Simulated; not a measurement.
## Property card for TlI

Computed with DFT PBE+D3(BJ), scalar-relativistic, plane waves, PAW.

Plane waves to 420 eV, a k mesh through Γ of 6×6×6 on the computed 4-atom cell and Gaussian smearing (0.02 eV); no spin polarisation.

The structure is relaxed at this level of theory with its symmetry kept. Whether it is the stable form of this composition wasn't checked.

The structure is orthorhombic, space group Cmcm (No. 63). The conventional cell has a = 4.576 Å, b = 12.903 Å, c = 5.239 Å, α = 90.00°, β = 90.00°, γ = 90.00°. Tl (site symmetry m2m) has 5 I at 3.32 to 3.50 Å and 2 Tl at 3.82 Å as nearest neighbours. I (site symmetry m2m) has 5 Tl at 3.32 to 3.50 Å as nearest neighbours.

```
Volume per atom                                            : 38.67 Å³
Kohn–Sham band gap                                         : 2.00 eV
Löwdin character of the top 1 eV of the valence band       : I 5p 82 %, Tl 6s 13 %
Löwdin character of the lowest 1 eV of the conduction band : Tl 6p 81 %, I 5p 7 %
Bader charges (e)                                          : Tl (2 in the cell) 0.55, I (2 in the cell) -0.55
```

Spin-orbit coupling is left out, which matters for the bands of heavy elements.

Cost: 1 run of about 1.6 core-minutes, on Intel Xeon Platinum 8488C (Sapphire Rapids) (shared hosts).